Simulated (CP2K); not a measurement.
# GaAs (F-43m) in CP2K: notebook, part 2 of 3

CP2K 2026.2. Earlier steps stand in the parts before.

## (3) Single point, PBE+D3(BJ)

gaas_scf.inp reads:

```
&GLOBAL
  PROJECT gaas_scf
  RUN_TYPE ENERGY_FORCE
  PRINT_LEVEL LOW
&END GLOBAL
&FORCE_EVAL
  METHOD QS
  STRESS_TENSOR ANALYTICAL
  &DFT
    BASIS_SET_FILE_NAME BASIS_MOLOPT_UZH
    POTENTIAL_FILE_NAME POTENTIAL_UZH
    &MGRID
      CUTOFF 450
      REL_CUTOFF 60
      NGRIDS 5
    &END MGRID
    &QS
      METHOD GPW
      EPS_DEFAULT 1.0E-10
    &END QS
    &KPOINTS
      SCHEME MONKHORST-PACK 8 8 8
      GAMMA_CENTERED T
      SYMMETRY T
      SYMMETRY_BACKEND SPGLIB
    &END KPOINTS
    &SCF
      SCF_GUESS ATOMIC
      EPS_SCF 1.0E-6
      MAX_SCF 100
      ADDED_MOS 10
      CHOLESKY OFF
      EPS_EIGVAL 1.0E-7
      &DIAGONALIZATION ON
        ALGORITHM STANDARD
      &END DIAGONALIZATION
      &MIXING ON
        METHOD BROYDEN_MIXING
        ALPHA 0.4
        BETA 1.5
        NBUFFER 8
      &END MIXING
      &SMEAR ON
        METHOD FERMI_DIRAC
        ELECTRONIC_TEMPERATURE 580.23
      &END SMEAR
    &END SCF
    &XC
      &XC_FUNCTIONAL
        &GGA_X_PBE
        &END GGA_X_PBE
        &GGA_C_PBE
        &END GGA_C_PBE
      &END XC_FUNCTIONAL
      &VDW_POTENTIAL
        POTENTIAL_TYPE PAIR_POTENTIAL
        &PAIR_POTENTIAL
          TYPE DFTD3(BJ)
          REFERENCE_FUNCTIONAL PBE
          PARAMETER_FILE_NAME dftd3.dat
          R_CUTOFF 20
        &END PAIR_POTENTIAL
      &END VDW_POTENTIAL
    &END XC
    &PRINT
      &KPOINTS ON
      &END KPOINTS
      &MULLIKEN ON
      &END MULLIKEN
      &MO ON
        ENERGIES T
        OCCUPATION_NUMBERS T
        &EACH
          QS_SCF 0
        &END EACH
        ADD_LAST NUMERIC
      &END MO
      &LOWDIN ON
      &END LOWDIN
      &HIRSHFELD ON
        SHAPE_FUNCTION DENSITY
      &END HIRSHFELD
    &END PRINT
  &END DFT
  &SUBSYS
    &CELL
      A 3.9977696088 0.0000000000 0.0000000000
      B 1.9988848044 3.4621700397 0.0000000000
      C 1.9988848044 1.1540566799 3.2641652169
      PERIODIC XYZ
    &END CELL
    &COORD
      SCALED
      As  0.7500000000 0.7500000000 0.7500000000
      Ga  0.0000000000 0.0000000000 0.0000000000
    &END COORD
    &KIND As
      BASIS_SET TZVP-MOLOPT-PBE-GTH-q5
      POTENTIAL GTH-PBE-q5
    &END KIND
    &KIND Ga
      BASIS_SET TZVP-MOLOPT-PBE-GTH-q13
      POTENTIAL GTH-PBE-q13
    &END KIND
    &PRINT
      &ATOMIC_COORDINATES ON
      &END ATOMIC_COORDINATES
      &CELL ON
      &END CELL
    &END PRINT
  &END SUBSYS
  &PRINT
    &FORCES ON
    &END FORCES
    &STRESS_TENSOR ON
    &END STRESS_TENSOR
  &END PRINT
&END FORCE_EVAL
```

Potentials or basis: POTENTIAL_UZH As GTH-PBE-q5, Ga GTH-PBE-q13; TZVP-MOLOPT-PBE-GTH basis.

Command:

```bash
$ OMP_NUM_THREADS=1 cp2k.psmp -i gaas_scf.inp -o gaas_scf.out
```

gaas_scf.out:

```text

 CP2K| version string:                                       CP2K version 2026.2
 CP2K| Input file name                                              gaas_scf.inp

 GLOBAL| Force Environment number                                              1
 GLOBAL| Basis set file name                                    BASIS_MOLOPT_UZH
 GLOBAL| Potential file name                                       POTENTIAL_UZH
 GLOBAL| MM Potential file name                                     MM_POTENTIAL
 GLOBAL| Coordinate file name                                      __STD_INPUT__
 GLOBAL| Method name                                                        CP2K
 GLOBAL| Project name                                                   gaas_scf
 GLOBAL| Run type                                                   ENERGY_FORCE
 GLOBAL| FFT library                                                       FFTW3
 GLOBAL| Diagonalization library                                       ScaLAPACK
 GLOBAL| Cholesky decomposition library                                ScaLAPACK
 GLOBAL| DGEMM library                                                      BLAS
 GLOBAL| Direct generalized diagonalization requested                          F
 GLOBAL| Matrix multiplication library                                 ScaLAPACK
 GLOBAL| Global print level                                                  LOW
 GLOBAL| Total number of message passing processes                             1
 GLOBAL| Number of threads for this process                                    1
 GLOBAL| CPU model name                                                  UNKNOWN

 CELL| Volume [angstrom^3]:                                            45.179174
 CELL| Vector a [angstrom]:       3.998     0.000     0.000   |a| =     3.997770
 CELL| Vector b [angstrom]:       1.999     3.462     0.000   |b| =     3.997770
 CELL| Vector c [angstrom]:       1.999     1.154     3.264   |c| =     3.997770
 CELL| Angle (b,c), alpha [degree]:                                    60.000000
 CELL| Angle (a,c), beta  [degree]:                                    60.000000
 CELL| Angle (a,b), gamma [degree]:                                    60.000000
 CELL| Numerically orthorhombic:                                              NO
 CELL| Periodicity                                                           XYZ

 CELL_REF| Volume [angstrom^3]:                                        45.179174
 CELL_REF| Vector a [angstrom     3.998     0.000     0.000   |a| =     3.997770
 CELL_REF| Vector b [angstrom     1.999     3.462     0.000   |b| =     3.997770
 CELL_REF| Vector c [angstrom     1.999     1.154     3.264   |c| =     3.997770
 CELL_REF| Angle (b,c), alpha [degree]:                                60.000000
 CELL_REF| Angle (a,c), beta  [degree]:                                60.000000
 CELL_REF| Angle (a,b), gamma [degree]:                                60.000000
 CELL_REF| Numerically orthorhombic:                                          NO
 CELL_REF| Periodicity                                                       XYZ

[... 9 lines left out ...]

  Total number of            - Atomic kinds:                                   2
                             - Atoms:                                          2
                             - Shell sets:                                     2
                             - Shells:                                        17
                             - Primitive Cartesian functions:                 10
                             - Cartesian basis functions:                     58
                             - Spherical basis functions:                     51

  Maximum angular momentum of the orbital basis functions:                     3

 MODULE QUICKSTEP: ATOMIC COORDINATES IN ANGSTROM

   Atom Kind Element         X             Y             Z       Z(eff)     Mass
      1    1 As   33      5.996654      3.462170      2.448124   5.0000  74.9216
      2    2 Ga   31      0.000000      0.000000      0.000000  13.0000  69.7230

 SCF PARAMETERS         Density guess:                                    ATOMIC
[... 80 lines left out ...]
     1 NoMix/Diag. 0.40E+00     0.98420378       -81.0702462232 -8.11E+01
     2 Broy./Diag. 0.40E+00     0.03211399       -80.9528428443  1.17E-01
     3 Broy./Diag. 0.40E+00     0.08949864       -80.9015833979  5.13E-02
     4 Broy./Diag. 0.40E+00     0.00975293       -80.9208807560 -1.93E-02
     5 Broy./Diag. 0.40E+00     0.00703581       -80.9454307917 -2.46E-02
     6 Broy./Diag. 0.40E+00     0.00314821       -80.9510611774 -5.63E-03
     7 Broy./Diag. 0.40E+00     0.00155834       -80.9520269942 -9.66E-04
     8 Broy./Diag. 0.40E+00     0.00040983       -80.9549350909 -2.91E-03
     9 Broy./Diag. 0.40E+00     0.00013372       -80.9558360227 -9.01E-04
    10 Broy./Diag. 0.40E+00     0.00000849       -80.9558413022 -5.28E-06
    11 Broy./Diag. 0.40E+00     0.00008727       -80.9558127972  2.85E-05
    12 Broy./Diag. 0.40E+00     0.00000633       -80.9557975759  1.52E-05
    13 Broy./Diag. 0.40E+00     0.00000368       -80.9557858534  1.17E-05
    14 Broy./Diag. 0.40E+00     0.00000086       -80.9557848093  1.04E-06

  *** SCF run converged in    14 steps ***

  Electronic density on regular grids:        -17.9999999662        0.0000000338
  Core density on regular grids:               17.9999999977       -0.0000000023
  Total charge density on r-space grids:        0.0000000315
  Total charge density g-space grids:           0.0000000315

  Overlap energy of the core charge distribution:               0.00000000546787
  Self energy of the core charge distribution:               -110.84104255844619
  Core Hamiltonian energy:                                     32.33843483983892
  Hartree energy:                                               9.38256967992928
  Exchange-correlation energy:                                -11.81187623051336
  Dispersion energy:                                           -0.02386928438433
  Electronic entropic energy:                                  -0.00000126118106
  Fermi energy:                                                 0.16772759227942

  Total energy:                                               -80.95578480931025
  Total energy (extrapolated to T->0):                        -80.95578417871971

 MO| EIGENVALUES AND OCCUPATION NUMBERS FOR K POINT 1
 MO|
 MO|  Index      Eigenvalue [a.u.]        Eigenvalue [eV]             Occupation
 MO|      1              -0.391031             -10.640487               2.000000
 MO|      2              -0.387953             -10.556727               2.000000
 MO|      3              -0.387953             -10.556727               2.000000
 MO|      4              -0.385583             -10.492251               2.000000
 MO|      5              -0.385583             -10.492250               2.000000
 MO|      6              -0.260266              -7.082188               2.000000
[... 344 lines left out ...]
 MO|     18               0.756405              20.582821               0.000000
 MO|     19               0.796818              21.682523               0.000000
 MO| Sum:                                                              18.000000
 MO| E(Fermi):            0.167728 a.u.          4.564100 eV
 MO| Band gap:            0.177510 a.u.          4.830282 eV

 [... the levels of further k-points ...]

 !-----------------------------------------------------------------------------!
                     Mulliken Population Analysis

 #  Atom  Element  Kind  Atomic population                           Net charge
       1     As       1          4.658651                              0.341349
       2     Ga       2         13.341349                             -0.341349
 # Total charge                             18.000000                 -0.000000

 !-----------------------------------------------------------------------------!

 !-----------------------------------------------------------------------------!
                           Hirshfeld Charges

  #Atom  Element  Kind  Ref Charge     Population                    Net charge
      1       As     1       5.000          5.132                        -0.132
      2       Ga     2      13.000         12.868                         0.132

  Total Charge                                                           -0.000
 !-----------------------------------------------------------------------------!

 LOWDIN POPULATION ANALYSIS

 #  Atom  Element  Kind  Atomic population                           Net charge
       1     As       1          4.012487                              0.987513
       2     Ga       2         13.987513                             -0.987513
 # Total charge                             18.000000                 -0.000000

 ENERGY| Total FORCE_EVAL ( QS ) energy [hartree]            -80.955784103608735

 FORCES| Atomic forces [hartree/bohr]
 FORCES|   Atom     x               y               z               |f|
 FORCES|      1 -5.30872096E-05 -3.06526408E-05 -2.16843574E-05   6.50234386E-05
 FORCES|      2 -4.52367347E-05 -2.61147126E-05 -1.84558855E-05   5.53981957E-05
 FORCES| Sum    -9.83239443E-05 -5.67673535E-05 -4.01402429E-05
 FORCES| Total atomic force                                       1.20421632E-04

 STRESS| Analytical stress tensor [bar]
 STRESS|                        x                   y                   z
 STRESS|      x        1.52811958476E+04   5.81023065223E+02   4.10476010883E+02
 STRESS|      y        5.81023065223E+02   1.46105010856E+04   2.37426168016E+02
 STRESS|      z        4.10476010883E+02   2.37426168016E+02   1.44431921870E+04
 STRESS| 1/3 Trace                                             1.47782963734E+04
 STRESS| Determinant                                           3.21658696876E+12

 STRESS| Eigenvectors and eigenvalues of the analytical stress tensor [bar]
 STRESS|                        1                   2                   3
 STRESS| Eigenvalues   1.42748397554E+04   1.42756858354E+04   1.57843635295E+04
 STRESS|      x          -0.328967729770     -0.474589540521      0.816422072704
 STRESS|      y           0.854217001722      0.219038363372      0.471524664616
 STRESS|      z          -0.402608428551      0.852518013533      0.333345901221
```

Results:

* Free energy: -2202.9189 eV
* Pressure: 1.5 GPa
* Band gap on the k mesh: 0.48 eV, direct
* Mulliken charges: As +0.34; Ga -0.34 e
* Hirshfeld charges: As -0.13; Ga +0.13 e

Levels at points of the mesh, in eV from the valence-band top:
```csv
k point,band 6,band 7,band 8,band 9,band 10,band 11,band 12,band 13
"(0.00, 0.00, 0.00)",-12.75,0.00,0.00,0.00,0.48,3.73,3.73,3.73
"(0.00, 0.00, 0.50)",-10.99,-6.67,-1.15,-1.15,0.97,4.66,4.66,7.94
"(0.00, 0.50, 0.50)",-10.25,-6.85,-2.69,-2.69,1.46,1.66,10.21,10.21
```

Caveat: Mulliken charges move with the basis; the basis of atomic orbitals isn't converged, which shifts pressures, moduli and gaps; the run breaks the cell's symmetry a little.

## (4) Single point, PBE+D4

Changes to gaas_scf.inp since step 3:

```diff
@@ -57,6 +57,5 @@
         &PAIR_POTENTIAL
-          TYPE DFTD3(BJ)
+          TYPE DFTD4
           REFERENCE_FUNCTIONAL PBE
-          PARAMETER_FILE_NAME dftd3.dat
-          R_CUTOFF 20
+          D4_CUTOFF 20
         &END PAIR_POTENTIAL
```

Potentials or basis: POTENTIAL_UZH As GTH-PBE-q5, Ga GTH-PBE-q13; TZVP-MOLOPT-PBE-GTH basis.

Command:

```bash
$ OMP_NUM_THREADS=1 cp2k.psmp -i gaas_scf.inp -o gaas_scf.out
```

gaas_scf.out:

```text

 CP2K| version string:                                       CP2K version 2026.2
 CP2K| Input file name                                              gaas_scf.inp

 GLOBAL| Force Environment number                                              1
 GLOBAL| Basis set file name                                    BASIS_MOLOPT_UZH
 GLOBAL| Potential file name                                       POTENTIAL_UZH
 GLOBAL| MM Potential file name                                     MM_POTENTIAL
 GLOBAL| Coordinate file name                                      __STD_INPUT__
 GLOBAL| Method name                                                        CP2K
 GLOBAL| Project name                                                   gaas_scf
 GLOBAL| Run type                                                   ENERGY_FORCE
 GLOBAL| FFT library                                                       FFTW3
 GLOBAL| Diagonalization library                                       ScaLAPACK
 GLOBAL| Cholesky decomposition library                                ScaLAPACK
 GLOBAL| DGEMM library                                                      BLAS
 GLOBAL| Direct generalized diagonalization requested                          F
[... 550 lines left out ...]
 #  Atom  Element  Kind  Atomic population                           Net charge
       1     As       1          4.012487                              0.987513
       2     Ga       2         13.987513                             -0.987513
 # Total charge                             18.000000                 -0.000000

 ENERGY| Total FORCE_EVAL ( QS ) energy [hartree]            -80.962774970626967

 FORCES| Atomic forces [hartree/bohr]
 FORCES|   Atom     x               y               z               |f|
 FORCES|      1 -5.30870289E-05 -3.06525365E-05 -2.16842837E-05   6.50232173E-05
 FORCES|      2 -4.52369154E-05 -2.61148170E-05 -1.84559592E-05   5.53984170E-05
 FORCES| Sum    -9.83239443E-05 -5.67673535E-05 -4.01402429E-05
 FORCES| Total atomic force                                       1.20421632E-04

 STRESS| Analytical stress tensor [bar]
 STRESS|                        x                   y                   z
 STRESS|      x        9.93903705663E+03   5.81023820275E+02   4.10476544785E+02
 STRESS|      y        5.81023820275E+02   9.26834142280E+03   2.37426476265E+02
 STRESS|      z        4.10476544785E+02   2.37426476265E+02   9.10103230624E+03
 STRESS| 1/3 Trace                                             9.43613692855E+03
 STRESS| Determinant                                           8.33291369512E+11

 STRESS| Eigenvectors and eigenvalues of the analytical stress tensor [bar]
 STRESS|                        1                   2                   3
 STRESS| Eigenvalues   8.93267965662E+03   8.93352573665E+03   1.04422053924E+04
 STRESS|      x          -0.328967733528     -0.474589537761      0.816422072794
 STRESS|      y           0.854217003586      0.219038356422      0.471524664467
 STRESS|      z          -0.402608421524      0.852518016856      0.333345901211
```

Results:

| Item | Value |
| --- | --- |
| Free energy | -2203.1091 eV |
| Pressure | 0.9 GPa |
| Band gap on the k mesh | 0.48 eV, direct |
| Mulliken charges | As +0.34; Ga -0.34 e |
| Hirshfeld charges | As -0.13; Ga +0.13 e |

Levels at points of the mesh, in eV from the valence-band top:
```csv
k point,band 7,band 8,band 9,band 10,band 11,band 12
"(0.00, 0.00, 0.00)",0.00,0.00,0.00,0.48,3.73,3.73
"(0.00, 0.00, 0.50)",-6.67,-1.15,-1.15,0.97,4.66,4.66
"(0.00, 0.50, 0.50)",-6.85,-2.69,-2.69,1.46,1.66,10.21
```

Caveat: Mulliken charges move with the basis; the basis of atomic orbitals isn't converged, which shifts pressures, moduli and gaps; the run breaks the cell's symmetry a little.

(Part 2 of 3 ends here.)
